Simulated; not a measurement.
# YNi2B2C: computed properties

All numbers below come from DFT PBE, scalar-relativistic, plane waves, PAW.

Cutoff 420 eV; k points 14×14×14 on the computed 6-atom cell (Γ-centred); Gaussian smearing, width 0.10 eV; no spin polarisation.

The structure is relaxed at this level of theory with its symmetry kept. Whether it is the stable form of this composition wasn't checked.

```yaml
crystal:
  lattice:
    - [-1.76987, 1.76987, 5.21719]
    - [1.76987, -1.76987, 5.21719]
    - [1.76987, 1.76987, -5.21719]
  atoms:
    - { symbol: Y, position: [0.50000, 0.50000, 0.00000] }
    - { symbol: Ni, position: [0.75000, 0.25000, 0.50000] }
    - { symbol: Ni, position: [0.25000, 0.75000, 0.50000] }
    - { symbol: B, position: [0.14320, 0.14320, 0.00000] }
    - { symbol: B, position: [0.85680, 0.85680, 0.00000] }
    - { symbol: C, position: [0.00000, 0.00000, 0.00000] }
```

| Property | Result |
| --- | --- |
| Space group | I4/mmm (No. 139) |
| Volume per atom | 10.89 Å³ |
| Formation energy from the elements' standard states (uncorrected) | -0.520 eV/atom |
| Kohn–Sham band gap | none (metal) |
| Density of states at the Fermi level | 4.08 states/eV per cell |
| Löwdin character within 0.5 eV of the Fermi level | Ni 3d 42 %, Y 4d 20 %, B 2p 18 %, B 2s 7 %, unprojected 4 % |
| Bader charges (e) | Y (1 in the cell) 1.78, Ni (2 in the cell) -0.14, B (2 in the cell) 0.45, C (1 in the cell) -2.40 |

Spin polarisation was left out, and a magnetic state may lie lower.

A ferromagnetic start lost its moments in a first run, so spin was left out; other magnetic orders weren't tried.

Cost: 1 run of about 8 core-minutes, on AMD EPYC (Zen 3) (shared hosts).